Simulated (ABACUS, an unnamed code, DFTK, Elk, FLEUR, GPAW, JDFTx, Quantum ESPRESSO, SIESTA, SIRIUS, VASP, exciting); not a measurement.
## Al: 12 runs at one level of theory

```
Al
1.0
     0.00000    2.02481    2.02481
     2.02481    0.00000    2.02481
     2.02481    2.02481    0.00000
Al
1
Direct
  0.00000 0.00000 0.00000
```

Alike in all runs: task equation of state; functional PBEsol; k mesh 11 × 11 × 11; occupations fermi-dirac, width 0.05 eV; no spin polarisation; no spin-orbit coupling.

```json
{"program and potentials": "DFTK, PseudoDojo SR PBEsol 0.4.1 standard (PBEsol)", "plane-wave cutoff (eV)": "707", "notes": "-", "equilibrium volume (Å³/atom)": "16.18", "bulk modulus (GPa)": "84.0"}
{"program and potentials": "JDFTx, PseudoDojo-SR-PBEsol-0.4.1-standard with smoothed tails", "plane-wave cutoff (eV)": "544", "notes": "-", "equilibrium volume (Å³/atom)": "16.18", "bulk modulus (GPa)": "84.1"}
{"program and potentials": "Elk, all-electron APW+lo, large basis", "plane-wave cutoff (eV)": "-", "notes": "-", "equilibrium volume (Å³/atom)": "16.20", "bulk modulus (GPa)": "83.1"}
{"program and potentials": "Quantum ESPRESSO, GBRV 1.5 PBEsol", "plane-wave cutoff (eV)": "612", "notes": "-", "equilibrium volume (Å³/atom)": "16.19", "bulk modulus (GPa)": "83.3"}
{"program and potentials": "SIRIUS, PseudoDojo 0.4.1 PBEsol standard (scalar relativistic)", "plane-wave cutoff (eV)": "557", "notes": "-", "equilibrium volume (Å³/atom)": "16.18", "bulk modulus (GPa)": "84.1"}
{"program and potentials": "ABACUS, PseudoDojo NC SR 0.4.1 PBEsol standard, plane waves", "plane-wave cutoff (eV)": "558", "notes": "-", "equilibrium volume (Å³/atom)": "16.18", "bulk modulus (GPa)": "84.1"}
{"program and potentials": "FLEUR, all-electron, FLAPW", "plane-wave cutoff (eV)": "-", "notes": "-", "equilibrium volume (Å³/atom)": "16.21", "bulk modulus (GPa)": "83.0"}
{"program and potentials": "unnamed code, all-electron LAPW, scalar-relativistic", "plane-wave cutoff (eV)": "-", "notes": "-", "equilibrium volume (Å³/atom)": "16.20", "bulk modulus (GPa)": "83.0"}
{"program and potentials": "VASP, PBE PAW files Al, 520 eV", "plane-wave cutoff (eV)": "520", "notes": "potentials made for PBE", "equilibrium volume (Å³/atom)": "16.22", "bulk modulus (GPa)": "83.5"}
{"program and potentials": "exciting, all-electron LAPW+lo, shipped species files, valence relativity iora*", "plane-wave cutoff (eV)": "-", "notes": "-", "equilibrium volume (Å³/atom)": "16.21", "bulk modulus (GPa)": "85.3"}
{"program and potentials": "GPAW, PAW data sets generated for this functional", "plane-wave cutoff (eV)": "600", "notes": "-", "equilibrium volume (Å³/atom)": "16.24", "bulk modulus (GPa)": "83.6"}
{"program and potentials": "SIESTA, files PseudoDojo sr-pbesol-0.4.1-standard, DZP (energy shift 0.003 Ry)", "plane-wave cutoff (eV)": "-", "notes": "atomic basis", "equilibrium volume (Å³/atom)": "16.22", "bulk modulus (GPa)": "87.8"}
```

The equilibrium volume spans 16.18 (DFTK, PseudoDojo SR PBEsol 0.4.1 standard (PBEsol)) to 16.24 Å³/atom (GPAW, PAW data sets generated for this functional), with all-electron results at 16.20 to 16.21. The bulk modulus spans 83.0 (unnamed code, all-electron LAPW, scalar-relativistic) to 87.8 GPa (SIESTA, files PseudoDojo sr-pbesol-0.4.1-standard, DZP (energy shift 0.003 Ry)), with all-electron results at 83.0 to 85.3. The bulk modulus of SIESTA, files PseudoDojo sr-pbesol-0.4.1-standard, DZP (energy shift 0.003 Ry) lies far from the others; the cause wasn't traced. Rows in atomic bases carry the error of their basis and grid, which can be large. For a metal such a mesh isn't converged, which the comparison doesn't need.

Differences between rows come from potentials, basis sets and numerical settings, since the functional is the same but for its coding. Runs on potential files found faulty are left out.

Timing: PBEsol equation of state in the unnamed code, 21 s on one thread. Time covers all that its run computed. The hosts were shared, and the unnamed code was a development build. The version of Quantum ESPRESSO was 7.5.
